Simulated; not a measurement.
The following input was run with an electronic-structure code.

```yaml
crystal:
  lattice:
    - [4.0210359354, 0.0, 0.0]
    - [-0.0026438774, 4.0210350662, 0.0]
    - [0.0, 0.0, 23.5359188034]
  atoms:
    - { symbol: Tl, position: [0.5, 0.5, 0.3186618743] }
    - { symbol: F, position: [0.0, 0.0, 0.3186618743] }
    - { symbol: Tl, position: [0.0, 0.0, 0.4395539581] }
    - { symbol: F, position: [0.5, 0.5, 0.4395539581] }
    - { symbol: Tl, position: [0.5, 0.5, 0.5604460419] }
    - { symbol: F, position: [0.0, 0.0, 0.5604460419] }
    - { symbol: Tl, position: [0.0, 0.0, 0.6813381257] }
    - { symbol: F, position: [0.5, 0.5, 0.6813381257] }
basis:
  ecutwfc: 420
kpoints:
  mp_grid: { grid: [7, 7, 1] }
hamiltonian:
  xc: pbe
scf:
  occupations: { method: gaussian, width: 0.05 }
output:
  forces: true
  eigenvalues: true
  write_density: true
  write_potential: true
  elf: true
  volumetric_format: npy
relax:
  adjacent_minimum: "off"
  f_tol: 0.02
  max_steps: 60
efield:
  axis: 3
  dipole_correction: true
  ramp_width: 0.04
```

Command:
```bash
dft run input.yaml --threads 1 --pin off --max-ram 3072MiB --backend cpu --events-out ev --progress --plain --runs-dir out
```

All numbers below come from an electronic-structure code, DFT PBE, scalar-relativistic, plane waves, PAW.

From the run's log, abridged (iterations and final results):

```
SCF iter   1: F=—  HF=-49012.334105 eV  |F-HF|=—  |Δ(HF+E_count)|=         —  Δρ=1.16e-3  dr2=1.99e-2  ethr=1.77e-3  p= 0.000 e·Å  D=-1.10e-13 V/Å  ΔV_dip=0.00 eV  dr2_dipole=3.35e-10  V_vac-E_F(+/−)=3.95/3.95 eV  ⟨swp⟩=5.5  Hψ=2611  notcnv=0
efield: sawtooth ramp at fractional position 0.9800 (placed from the atoms, in the widest stretch of the axis that holds none; the zero of the levels goes with the place), width 0.0400; the density the first Hamiltonian is built on has a dipole p =  0.000 e·Å; the dipole correction subtracts the counter field D = -1.10e-13 V/Å, which shifts the + side's vacuum level by +0.00 eV against the − side's; the planar-averaged density in the ramp window peaks in size at 1.9e-5 e/Å³
SCF iter   2: F=—  HF=-49012.331405 eV  |F-HF|=—  |Δ(HF+E_count)|=   2.70e-3  Δρ=8.72e-4  dr2=2.36e-3  ethr=2.48e-5  p=0.000 e·Å  D=2.20e-7 V/Å  ΔV_dip= 0.00 eV  dr2_dipole=9.77e-13  V_vac-E_F(+/−)=4.10/4.10 eV  ⟨swp⟩=2.6  Hψ=1556  notcnv=0  defer=30
SCF iter   3: F=—  HF=-49012.331375 eV  |F-HF|=—  |Δ(HF+E_count)|=   3.00e-5  Δρ=3.10e-4  dr2=7.54e-4  ethr=2.96e-6  p=0.000 e·Å  D=4.47e-7 V/Å  ΔV_dip= 0.00 eV  dr2_dipole=4.64e-14  V_vac-E_F(+/−)=4.13/4.13 eV  ⟨swp⟩=2.0  Hψ=1395  notcnv=0  defer=30
SCF iter   4: F=—  HF=-49012.331388 eV  |F-HF|=—  |Δ(HF+E_count)|=   1.33e-5  Δρ=1.57e-4  dr2=9.51e-5  ethr=9.42e-7  p=0.000 e·Å  D=9.09e-7 V/Å  ΔV_dip= 0.00 eV  dr2_dipole=1.41e-11  V_vac-E_F(+/−)=4.17/4.17 eV  ⟨swp⟩=2.0  Hψ=984  notcnv=0  defer=32
SCF iter   5: F=-49012.331414 eV  HF=-49012.331409 eV  |F-HF|=4.48e-6  |Δ(HF+E_count)|=   2.12e-5  Δρ=4.49e-5  dr2=5.33e-6  ethr=1.19e-7  p= 0.000 e·Å  D=-2.20e-8 V/Å  ΔV_dip=0.00 eV  dr2_dipole=2.53e-12  V_vac-E_F(+/−)=4.19/4.19 eV  ⟨swp⟩=2.4  Hψ=1293  notcnv=0  defer=34
SCF iter   6: F=-49012.331412 eV  HF=-49012.331414 eV  |F-HF|=1.76e-6  |Δ(HF+E_count)|=   5.03e-6  Δρ=2.92e-5  dr2=2.32e-6  ethr=6.66e-9  p=0.000 e·Å  D=7.27e-7 V/Å  ΔV_dip= 0.00 eV  dr2_dipole=3.52e-11  V_vac-E_F(+/−)=4.20/4.20 eV  ⟨swp⟩=13.3  Hψ=6210  notcnv=0
SCF iter   7: F=-49012.331414 eV  HF=-49012.331414 eV  |F-HF|=6.58e-8  |Δ(HF+E_count)|=   3.12e-7  Δρ=6.64e-6  dr2=1.18e-7  ethr=2.90e-9  p= 0.000 e·Å  D=-8.29e-8 V/Å  ΔV_dip=0.00 eV  dr2_dipole=7.87e-13  V_vac-E_F(+/−)=4.20/4.20 eV  ⟨swp⟩=8.6  Hψ=5731  notcnv=0
SCF iter   8: F=-49012.331414 eV  HF=-49012.331414 eV  |F-HF|=4.82e-9  |Δ(HF+E_count)|=   1.15e-7  Δρ=1.46e-6  dr2=6.81e-9  ethr=1.47e-10  p= 0.000 e·Å  D=-1.96e-8 V/Å  ΔV_dip=0.00 eV  dr2_dipole=2.63e-14  V_vac-E_F(+/−)=4.20/4.20 eV  ⟨swp⟩=8.4  Hψ=4995  notcnv=0
SCF iter   9: F=-49012.331414 eV  HF=-49012.331414 eV  |F-HF|=2.11e-10  |Δ(HF+E_count)|=   6.21e-9  Δρ=2.44e-7  dr2=2.45e-10  ethr=8.51e-12  p=0.000 e·Å  D=1.73e-8 V/Å  ΔV_dip= 0.00 eV  dr2_dipole=1.41e-14  V_vac-E_F(+/−)=4.20/4.20 eV  ⟨swp⟩=5.5  Hψ=4389  notcnv=0
SCF iter  10: F=-49012.331414 eV  HF=-49012.331414 eV  |F-HF|=2.91e-11  |Δ(HF+E_count)|=  2.76e-10  Δρ=5.43e-8  dr2=1.52e-11  ethr=1.00e-12  p= 0.000 e·Å  D=-2.23e-8 V/Å  ΔV_dip=0.00 eV  dr2_dipole=2.15e-14  V_vac-E_F(+/−)=4.20/4.20 eV  ⟨swp⟩=4.4  Hψ=3960  notcnv=0
SCF 1 converged in 10 iterations: F = -49012.331414 eV  dr2 = 1.52e-11
relax step   1: F+E_penalty+E_count = -49012.33141404 eV  Δ(F+E_penalty+E_count) = +0.000e0 eV  max|allowed force component| = 2.543e-1 eV/Å  Δτ_max = 0.0000 Å  (10 SCF iters, dr2 threshold 1.00e-5 eV, accepted)
Initial density: handed on by an earlier stage of this run
Initial wavefunctions: those handed on with the density
SCF iter   1: F=—  HF=-49012.539667 eV  |F-HF|=—  |Δ(HF+E_count)|=         —  Δρ=5.77e-3  dr2=2.69e-1  ethr=3.32e-4  p= 0.000 e·Å  D=-2.23e-8 V/Å  ΔV_dip=0.00 eV  dr2_dipole=1.82e-15  V_vac-E_F(+/−)=4.25/4.25 eV  ⟨swp⟩=1.0  Hψ=2630  notcnv=0  defer=30
efield: sawtooth ramp at fractional position 0.9800 (handed on by an earlier solve), width 0.0400; the density the first Hamiltonian is built on has a dipole p =  0.000 e·Å; the dipole correction subtracts the counter field D = -2.23e-8 V/Å, which shifts the + side's vacuum level by +0.00 eV against the − side's; the planar-averaged density in the ramp window peaks in size at 7.1e-7 e/Å³
SCF iter   2: F=—  HF=-49012.467876 eV  |F-HF|=—  |Δ(HF+E_count)|=   7.18e-2  Δρ=3.35e-3  dr2=6.42e-2  ethr=3.32e-4  p=0.000 e·Å  D=1.15e-6 V/Å  ΔV_dip= 0.00 eV  dr2_dipole=2.86e-12  V_vac-E_F(+/−)=3.89/3.89 eV  ⟨swp⟩=2.4  Hψ=985  notcnv=0  defer=30
SCF iter   3: F=—  HF=-49012.453767 eV  |F-HF|=—  |Δ(HF+E_count)|=   1.41e-2  Δρ=2.80e-3  dr2=2.32e-2  ethr=8.03e-5  p=0.000 e·Å  D=4.96e-6 V/Å  ΔV_dip= 0.00 eV  dr2_dipole=3.90e-10  V_vac-E_F(+/−)=3.79/3.79 eV  ⟨swp⟩=2.0  Hψ=1474  notcnv=0  defer=34
SCF iter   4: F=—  HF=-49012.449043 eV  |F-HF|=—  |Δ(HF+E_count)|=   4.72e-3  Δρ=6.84e-4  dr2=1.14e-3  ethr=2.90e-5  p=0.000 e·Å  D=1.18e-6 V/Å  ΔV_dip= 0.00 eV  dr2_dipole=5.28e-12  V_vac-E_F(+/−)=3.69/3.69 eV  ⟨swp⟩=2.1  Hψ=1590  notcnv=0  defer=37
SCF iter   5: F=—  HF=-49012.449152 eV  |F-HF|=—  |Δ(HF+E_count)|=   1.09e-4  Δρ=1.64e-4  dr2=6.98e-5  ethr=1.43e-6  p=0.000 e·Å  D=3.46e-7 V/Å  ΔV_dip= 0.00 eV  dr2_dipole=3.11e-14  V_vac-E_F(+/−)=3.69/3.69 eV  ⟨swp⟩=2.0  Hψ=1389  notcnv=0  defer=37
SCF iter   6: F=—  HF=-49012.449200 eV  |F-HF|=—  |Δ(HF+E_count)|=   4.80e-5  Δρ=6.41e-5  dr2=9.85e-6  ethr=8.72e-8  p=0.000 e·Å  D=2.45e-7 V/Å  ΔV_dip= 0.00 eV  dr2_dipole=3.38e-12  V_vac-E_F(+/−)=3.69/3.69 eV  ⟨swp⟩=2.0  Hψ=987  notcnv=0  defer=37
SCF iter   7: F=-49012.449201 eV  HF=-49012.449202 eV  |F-HF|=1.14e-6  |Δ(HF+E_count)|=   2.20e-6  Δρ=3.24e-5  dr2=2.69e-6  ethr=5.05e-9  p= 0.000 e·Å  D=-1.07e-7 V/Å  ΔV_dip=0.00 eV  dr2_dipole=1.69e-12  V_vac-E_F(+/−)=3.69/3.69 eV  ⟨swp⟩=15.9  Hψ=6959  notcnv=0
SCF 2 converged in 7 iterations: F = -49012.449201 eV  dr2 = 2.69e-6
relax step   2: F+E_penalty+E_count = -49012.44920127 eV  Δ(F+E_penalty+E_count) = -1.178e-1 eV  max|allowed force component| = 3.448e-1 eV/Å  Δτ_max = 0.1990 Å  (7 SCF iters, dr2 threshold 4.04e-6 eV, accepted)
SCF iter   1: F=—  HF=-49012.673304 eV  |F-HF|=—  |Δ(HF+E_count)|=         —  Δρ=6.21e-3  dr2=2.15e-1  ethr=2.65e-4  p= 0.000 e·Å  D=-1.07e-7 V/Å  ΔV_dip=0.00 eV  dr2_dipole=2.26e-12  V_vac-E_F(+/−)=3.75/3.75 eV  ⟨swp⟩=1.0  Hψ=2592  notcnv=0  defer=30
efield: sawtooth ramp at fractional position 0.9800 (handed on by an earlier solve), width 0.0400; the density the first Hamiltonian is built on has a dipole p =  0.000 e·Å; the dipole correction subtracts the counter field D = -1.07e-7 V/Å, which shifts the + side's vacuum level by +0.00 eV against the − side's; the planar-averaged density in the ramp window peaks in size at 1.2e-6 e/Å³
SCF iter   2: F=—  HF=-49012.614609 eV  |F-HF|=—  |Δ(HF+E_count)|=   5.87e-2  Δρ=3.42e-3  dr2=5.76e-2  ethr=2.65e-4  p= 0.000 e·Å  D=-5.59e-6 V/Å  ΔV_dip=0.00 eV  dr2_dipole=7.46e-10  V_vac-E_F(+/−)=3.74/3.74 eV  ⟨swp⟩=2.0  Hψ=975  notcnv=0  defer=30
SCF iter   3: F=—  HF=-49012.604826 eV  |F-HF|=—  |Δ(HF+E_count)|=   9.78e-3  Δρ=3.05e-3  dr2=2.49e-2  ethr=7.20e-5  p=0.000 e·Å  D=2.87e-6 V/Å  ΔV_dip= 0.00 eV  dr2_dipole=2.70e-10  V_vac-E_F(+/−)=3.85/3.85 eV  ⟨swp⟩=2.0  Hψ=1454  notcnv=0  defer=30
   ...
efield: sawtooth ramp at fractional position 0.9800 (handed on by an earlier solve), width 0.0400; the density the first Hamiltonian is built on has a dipole p =  0.000 e·Å; the dipole correction subtracts the counter field D = -6.78e-7 V/Å, which shifts the + side's vacuum level by +0.00 eV against the − side's; the planar-averaged density in the ramp window peaks in size at 3.9e-7 e/Å³
SCF iter   2: F=—  HF=-49012.681358 eV  |F-HF|=—  |Δ(HF+E_count)|=   2.99e-3  Δρ=8.78e-4  dr2=3.33e-3  ethr=1.56e-5  p=0.000 e·Å  D=1.36e-6 V/Å  ΔV_dip= 0.00 eV  dr2_dipole=1.13e-13  V_vac-E_F(+/−)=4.09/4.09 eV  ⟨swp⟩=2.6  Hψ=1451  notcnv=0  defer=42
SCF iter   3: F=—  HF=-49012.680903 eV  |F-HF|=—  |Δ(HF+E_count)|=   4.55e-4  Δρ=6.98e-4  dr2=1.40e-3  ethr=4.16e-6  p=0.000 e·Å  D=5.38e-7 V/Å  ΔV_dip= 0.00 eV  dr2_dipole=9.82e-12  V_vac-E_F(+/−)=4.11/4.11 eV  ⟨swp⟩=2.0  Hψ=1366  notcnv=0  defer=42
SCF iter   4: F=—  HF=-49012.680604 eV  |F-HF|=—  |Δ(HF+E_count)|=   2.99e-4  Δρ=1.37e-4  dr2=4.17e-5  ethr=1.75e-6  p=0.000 e·Å  D=1.13e-6 V/Å  ΔV_dip= 0.00 eV  dr2_dipole=4.70e-15  V_vac-E_F(+/−)=4.09/4.09 eV  ⟨swp⟩=2.0  Hψ=1366  notcnv=0  defer=42
SCF iter   5: F=—  HF=-49012.680690 eV  |F-HF|=—  |Δ(HF+E_count)|=   8.54e-5  Δρ=2.87e-5  dr2=3.53e-6  ethr=5.21e-8  p=0.000 e·Å  D=1.32e-6 V/Å  ΔV_dip= 0.00 eV  dr2_dipole=2.62e-13  V_vac-E_F(+/−)=4.09/4.09 eV  ⟨swp⟩=2.0  Hψ=1369  notcnv=0  defer=42
SCF iter   6: F=—  HF=-49012.680690 eV  |F-HF|=—  |Δ(HF+E_count)|=   6.07e-7  Δρ=1.19e-5  dr2=3.12e-7  ethr=4.42e-9  p=0.000 e·Å  D=1.19e-6 V/Å  ΔV_dip= 0.00 eV  dr2_dipole=3.53e-12  V_vac-E_F(+/−)=4.09/4.09 eV  ⟨swp⟩=2.6  Hψ=1289  notcnv=0  defer=42
SCF iter   7: F=—  HF=-49012.680690 eV  |F-HF|=—  |Δ(HF+E_count)|=   3.12e-7  Δρ=8.81e-6  dr2=2.15e-7  ethr=1.25e-10  p=0.000 e·Å  D=6.71e-7 V/Å  ΔV_dip= 0.00 eV  dr2_dipole=6.79e-12  V_vac-E_F(+/−)=4.09/4.09 eV  ⟨swp⟩=14.4  Hψ=5515  notcnv=0
SCF iter   8: F=-49012.680690 eV  HF=-49012.680690 eV  |F-HF|=5.56e-9  |Δ(HF+E_count)|=   1.73e-8  Δρ=1.52e-6  dr2=7.27e-9  ethr=1.25e-10  p=0.000 e·Å  D=1.01e-6 V/Å  ΔV_dip= 0.00 eV  dr2_dipole=6.96e-14  V_vac-E_F(+/−)=4.09/4.09 eV  ⟨swp⟩=6.2  Hψ=4996  notcnv=0
SCF 8 converged in 8 iterations: F = -49012.680690 eV  dr2 = 7.27e-9
relax step   8: F+E_penalty+E_count = -49012.68069043 eV  Δ(F+E_penalty+E_count) = -1.375e-3 eV  max|allowed force component| = 2.067e-2 eV/Å  Δτ_max = 0.0409 Å  (8 SCF iters, accepted)
SCF iter   1: F=—  HF=-49012.682990 eV  |F-HF|=—  |Δ(HF+E_count)|=         —  Δρ=1.22e-3  dr2=6.78e-3  ethr=8.34e-5  p=0.000 e·Å  D=1.01e-6 V/Å  ΔV_dip= 0.00 eV  dr2_dipole=6.55e-11  V_vac-E_F(+/−)=4.08/4.08 eV  ⟨swp⟩=3.9  Hψ=1904  notcnv=0  defer=42
efield: sawtooth ramp at fractional position 0.9800 (handed on by an earlier solve), width 0.0400; the density the first Hamiltonian is built on has a dipole p = 0.000 e·Å; the dipole correction subtracts the counter field D = 1.01e-6 V/Å, which shifts the + side's vacuum level by  0.00 eV against the − side's; the planar-averaged density in the ramp window peaks in size at 3.0e-7 e/Å³
SCF iter   2: F=—  HF=-49012.681251 eV  |F-HF|=—  |Δ(HF+E_count)|=   1.74e-3  Δρ=6.41e-4  dr2=1.79e-3  ethr=8.47e-6  p=0.000 e·Å  D=1.13e-6 V/Å  ΔV_dip= 0.00 eV  dr2_dipole=2.20e-11  V_vac-E_F(+/−)=4.08/4.08 eV  ⟨swp⟩=2.5  Hψ=1124  notcnv=0  defer=42
SCF iter   3: F=—  HF=-49012.680994 eV  |F-HF|=—  |Δ(HF+E_count)|=   2.57e-4  Δρ=5.07e-4  dr2=6.88e-4  ethr=2.24e-6  p=0.000 e·Å  D=7.74e-7 V/Å  ΔV_dip= 0.00 eV  dr2_dipole=6.47e-11  V_vac-E_F(+/−)=4.09/4.09 eV  ⟨swp⟩=2.0  Hψ=1366  notcnv=0  defer=42
SCF iter   4: F=—  HF=-49012.680848 eV  |F-HF|=—  |Δ(HF+E_count)|=   1.46e-4  Δρ=1.01e-4  dr2=2.23e-5  ethr=8.59e-7  p= 0.000 e·Å  D=-7.17e-8 V/Å  ΔV_dip=0.00 eV  dr2_dipole=3.58e-15  V_vac-E_F(+/−)=4.08/4.08 eV  ⟨swp⟩=2.0  Hψ=1366  notcnv=0  defer=42
SCF iter   5: F=—  HF=-49012.681330 eV  |F-HF|=—  |Δ(HF+E_count)|=   4.82e-4  Δρ=1.70e-5  dr2=9.98e-7  ethr=2.78e-8  p= 0.000 e·Å  D=-1.69e-7 V/Å  ΔV_dip=0.00 eV  dr2_dipole=2.63e-14  V_vac-E_F(+/−)=4.08/4.08 eV  ⟨swp⟩=2.0  Hψ=1366  notcnv=0  defer=42
SCF iter   6: F=—  HF=-49012.681331 eV  |F-HF|=—  |Δ(HF+E_count)|=   5.08e-7  Δρ=1.05e-5  dr2=2.71e-7  ethr=1.25e-9  p= 0.000 e·Å  D=-1.54e-7 V/Å  ΔV_dip=0.00 eV  dr2_dipole=6.89e-12  V_vac-E_F(+/−)=4.08/4.08 eV  ⟨swp⟩=2.2  Hψ=1339  notcnv=0  defer=42
SCF iter   7: F=-49012.681331 eV  HF=-49012.681331 eV  |F-HF|=5.94e-9  |Δ(HF+E_count)|=   5.44e-8  Δρ=3.79e-6  dr2=3.79e-8  ethr=1.25e-10  p= 0.000 e·Å  D=-6.60e-7 V/Å  ΔV_dip=0.00 eV  dr2_dipole=2.98e-12  V_vac-E_F(+/−)=4.08/4.08 eV  ⟨swp⟩=13.9  Hψ=5397  notcnv=0
SCF 9 converged in 7 iterations: F = -49012.681331 eV  dr2 = 3.79e-8
relax step   9: F+E_penalty+E_count = -49012.68133058 eV  Δ(F+E_penalty+E_count) = -6.401e-4 eV  max|allowed force component| = 5.265e-3 eV/Å  Δτ_max = 0.0305 Å  (7 SCF iters, accepted)
SCF iter   1: F=—  HF=-49012.684845 eV  |F-HF|=—  |Δ(HF+E_count)|=         —  Δρ=1.56e-3  dr2=1.14e-2  ethr=1.37e-4  p= 0.000 e·Å  D=-6.60e-7 V/Å  ΔV_dip=0.00 eV  dr2_dipole=5.87e-11  V_vac-E_F(+/−)=4.07/4.07 eV  ⟨swp⟩=3.9  Hψ=1930  notcnv=0  defer=42
efield: sawtooth ramp at fractional position 0.9800 (handed on by an earlier solve), width 0.0400; the density the first Hamiltonian is built on has a dipole p =  0.000 e·Å; the dipole correction subtracts the counter field D = -6.60e-7 V/Å, which shifts the + side's vacuum level by +0.00 eV against the − side's; the planar-averaged density in the ramp window peaks in size at 1.4e-7 e/Å³
SCF iter   2: F=—  HF=-49012.681909 eV  |F-HF|=—  |Δ(HF+E_count)|=   2.94e-3  Δρ=8.09e-4  dr2=2.95e-3  ethr=1.42e-5  p=0.000 e·Å  D=7.83e-7 V/Å  ΔV_dip= 0.00 eV  dr2_dipole=6.28e-14  V_vac-E_F(+/−)=4.07/4.07 eV  ⟨swp⟩=2.4  Hψ=1092  notcnv=0  defer=42
SCF iter   3: F=—  HF=-49012.681424 eV  |F-HF|=—  |Δ(HF+E_count)|=   4.85e-4  Δρ=5.85e-4  dr2=8.99e-4  ethr=3.68e-6  p=0.000 e·Å  D=4.11e-7 V/Å  ΔV_dip= 0.00 eV  dr2_dipole=5.53e-13  V_vac-E_F(+/−)=4.08/4.08 eV  ⟨swp⟩=2.0  Hψ=1366  notcnv=0  defer=42
SCF iter   4: F=—  HF=-49012.681229 eV  |F-HF|=—  |Δ(HF+E_count)|=   1.95e-4  Δρ=1.31e-4  dr2=3.83e-5  ethr=1.12e-6  p=0.000 e·Å  D=5.81e-7 V/Å  ΔV_dip= 0.00 eV  dr2_dipole=6.89e-13  V_vac-E_F(+/−)=4.07/4.07 eV  ⟨swp⟩=2.0  Hψ=1366  notcnv=0  defer=42
SCF iter   5: F=—  HF=-49012.681655 eV  |F-HF|=—  |Δ(HF+E_count)|=   4.26e-4  Δρ=2.28e-5  dr2=2.72e-6  ethr=4.78e-8  p=0.000 e·Å  D=9.28e-7 V/Å  ΔV_dip= 0.00 eV  dr2_dipole=1.58e-16  V_vac-E_F(+/−)=4.07/4.07 eV  ⟨swp⟩=2.0  Hψ=1366  notcnv=0  defer=42
SCF iter   6: F=—  HF=-49012.681656 eV  |F-HF|=—  |Δ(HF+E_count)|=   5.53e-7  Δρ=1.07e-5  dr2=2.55e-7  ethr=3.40e-9  p=0.000 e·Å  D=9.37e-7 V/Å  ΔV_dip= 0.00 eV  dr2_dipole=3.86e-12  V_vac-E_F(+/−)=4.07/4.07 eV  ⟨swp⟩=3.0  Hψ=1366  notcnv=0  defer=42
SCF iter   7: F=—  HF=-49012.681656 eV  |F-HF|=—  |Δ(HF+E_count)|=   2.31e-7  Δρ=8.01e-6  dr2=1.67e-7  ethr=1.25e-10  p=0.000 e·Å  D=4.09e-7 V/Å  ΔV_dip= 0.00 eV  dr2_dipole=6.32e-12  V_vac-E_F(+/−)=4.07/4.07 eV  ⟨swp⟩=14.2  Hψ=5471  notcnv=0
SCF iter   8: F=-49012.681656 eV  HF=-49012.681656 eV  |F-HF|=3.93e-9  |Δ(HF+E_count)|=   1.49e-8  Δρ=1.11e-6  dr2=4.02e-9  ethr=1.25e-10  p=0.000 e·Å  D=7.44e-7 V/Å  ΔV_dip= 0.00 eV  dr2_dipole=5.79e-14  V_vac-E_F(+/−)=4.07/4.07 eV  ⟨swp⟩=6.1  Hψ=4861  notcnv=0
SCF 10 converged in 8 iterations: F = -49012.681656 eV  dr2 = 4.02e-9
relax step  10: F+E_penalty+E_count = -49012.68165611 eV  Δ(F+E_penalty+E_count) = -3.255e-4 eV  max|allowed force component| = 1.829e-3 eV/Å  Δτ_max = 0.0364 Å  (8 SCF iters, accepted)
WARN: The output density's exchange-correlation potential varies sharply where the density is thin. Do not read a vacuum level from v_tot or v_xc, or from such a field of the output density. On a cell that repeats whose density bears no net charge and no dipole along the vacuum's axis use v_es (v_loc + v_h of the components); under efield.dipole_correction with no amplitude use v_es + v_field, which holds any external_charges[].barrier, or the levels of the report's work_function block, which leave it out; under a non-zero efield.amplitude the vacuum is tilted and has no level; on a cell that repeats and bears such a dipole with no correction it is tilted too, and efield.dipole_correction wi ...
SCF converged after 8 iterations
Free energy (F): -49012.681656 eV
Harris-Foulkes:  -49012.681656 eV  (|F-HF|=3.93e-9)
Internal energy: -49012.681656 eV  (E = F + TS)
E sigma→0 (E₀):  -49012.681656 eV
Fermi energy:    0.682027 eV
Dipole field:    D = 0.000001 V/Å  (p = 0.000001 e·Å, saw-weighted, corrected)
Work function:   Φ+ = 4.0713 eV   Φ− = 4.0714 eV
Levels:          The Fermi level and band energies are counted from a zero that moves with the ramp; work functions are not
--- Per-component energies (eV) ---
  E_band       = -652.983595
  E_kinetic    = 2148.109089
  E_local      = -40732.267414  (includes V_loc(G=0)·N_el)
  E_nonlocal   = 1565.168997
  E_hartree    = 19341.812744
  E_xc         = -1242.239429
  E_vxc        = -975.702924  (∫ρ·V_xc dr)
  E_paw        = -41450.082337  (= ΣΔE_a)
  E_vpaw       = -1341.928652  (= ΣTr[D̂ρ^β])
  E_aug_tail   = 0.008326  (compensation charges beyond the density's cutoff)
  E_efield     = 0.000000  (sawtooth field / dipole correction)
  E_vefield    =  0.000000  (∫n·V_field dr)
  E_ewald      = 11356.808368
  E_smearing   =  0.000000  (= −TS)
--- Forces (eV/Å), atoms counted from 1 ---
  atom   1  Tl     0.00000000     0.00000000     0.00103842
  atom   2  F      0.00000000     0.00000000    -0.00067516
  atom   3  Tl     0.00000000     0.00000000    -0.00182934
  atom   4  F      0.00000000     0.00000000    -0.00030212
  atom   5  Tl     0.00000000     0.00000000     0.00176008
  atom   6  F      0.00000000     0.00000000     0.00030922
  atom   7  Tl     0.00000000     0.00000000    -0.00098787
  atom   8  F      0.00000000     0.00000000     0.00068624
--- Band table (eV; the first three rows and the last of 16) ---
  k-point 0: bands = ["-21.2161", "-21.2150", "-21.0976", "-21.0975", "-9.9072", "-9.9000", "-9.8725", "-9.8676", "-9.8303", "-9.8195", "-9.7863", "-9.7863", "-9.7723", "-9.7722", "-9.7253", "-9.7207", "-9.7025", "-9.7021", "-9.7013", "-9.6983", "-9.6977", "-9.6954", "-9.6872", "-9.6867", "-5.0772", "-4.7335", "-4.6477", "-4.4481", "-3.0848", "-2.9355", "-2.9331", "-2.9223", "-2.9200", "-2.7182", "-2.5361", "-2.5350", "-2.5317", "-2.5306", "-1.5298", "-1.4001", "3.2118", "3.4105", "3.7384", "5.0039", "5.5025", "6.7317", "6.7568", "6.7593"]
  k-point 1: bands = ["-21.2073", "-21.2062", "-21.0992", "-21.0991", "-9.8906", "-9.8845", "-9.8604", "-9.8556", "-9.8213", "-9.8094", "-9.7888", "-9.7856", "-9.7776", "-9.7764", "-9.7419", "-9.7402", "-9.7126", "-9.7073", "-9.7070", "-9.7061", "-9.6995", "-9.6980", "-9.6965", "-9.6866", "-5.0753", "-4.7848", "-4.7295", "-4.5674", "-3.0365", "-2.8699", "-2.8626", "-2.8584", "-2.8461", "-2.7202", "-2.5072", "-2.5039", "-2.3370", "-2.2527", "-1.4881", "-1.3436", "3.3643", "3.5200", "3.8253", "5.1089", "5.1497", "5.7667", "6.0904", "6.1141"]
  k-point 2: bands = ["-21.1849", "-21.1840", "-21.1053", "-21.1051", "-9.8632", "-9.8596", "-9.8500", "-9.8459", "-9.7988", "-9.7964", "-9.7909", "-9.7862", "-9.7810", "-9.7799", "-9.7731", "-9.7686", "-9.7285", "-9.7276", "-9.7222", "-9.7133", "-9.7034", "-9.7007", "-9.6961", "-9.6924", "-5.0685", "-4.8928", "-4.8745", "-4.7802", "-2.8933", "-2.7177", "-2.7124", "-2.7046", "-2.6870", "-2.6565", "-2.4548", "-2.4537", "-1.8708", "-1.6861", "-1.3335", "-1.1768", "3.2165", "3.4596", "3.8289", "3.9876", "4.5293", "4.5582", "5.2451", "5.8784"]
  k-point 15: bands = ["-21.1514", "-21.1513", "-21.1139", "-21.1138", "-9.8533", "-9.8526", "-9.8363", "-9.8314", "-9.7785", "-9.7699", "-9.7608", "-9.7571", "-9.7329", "-9.7296", "-9.7085", "-9.7053", "-9.6999", "-9.6996", "-9.6967", "-9.6940", "-9.6927", "-9.6916", "-9.6830", "-9.6765", "-4.1293", "-4.1061", "-4.0650", "-3.9698", "-3.4862", "-3.4502", "-3.2037", "-3.2030", "-2.7888", "-2.7690", "-2.6623", "-2.6544", "-1.7685", "-1.6642", "-1.5533", "-1.4835", "3.5040", "3.6642", "4.1336", "4.1363", "4.3152", "4.3494", "4.7088", "5.1104"]
--- Relaxed structure (10 steps of the walk, 10 accepted, 0 SCFs on fresh bases) ---
  F+E_penalty+E_count = -49012.68165611 eV   max|allowed force component| = 1.829e-3 eV/Å
  atoms:
    - { symbol: Tl, position: [0.5, 0.49999999, 0.30202349] }
    - { symbol: F, position: [0.0, 0.0, 0.32359154] }
    - { symbol: Tl, position: [0.0, 0.0, 0.42760100] }
    - { symbol: F, position: [0.5, 0.49999999, 0.40595278] }
    - { symbol: Tl, position: [0.5, 0.49999999, 0.57239961] }
    - { symbol: F, position: [0.0, 0.0, 0.59404685] }
    - { symbol: Tl, position: [0.0, 0.0, 0.69797594] }
    - { symbol: F, position: [0.5, 0.49999999, 0.67640876] }
```

The relaxation met its thresholds.

Spin–orbit coupling is left out, which can shift energies with elements as heavy as these.

Wall times: PBE cell relaxation (2 atoms), 37 s; PBE relaxation (8 atoms), 5.8 min. They ran on one thread (processor not recorded). This isn't a like-for-like benchmark. The program was a development build.
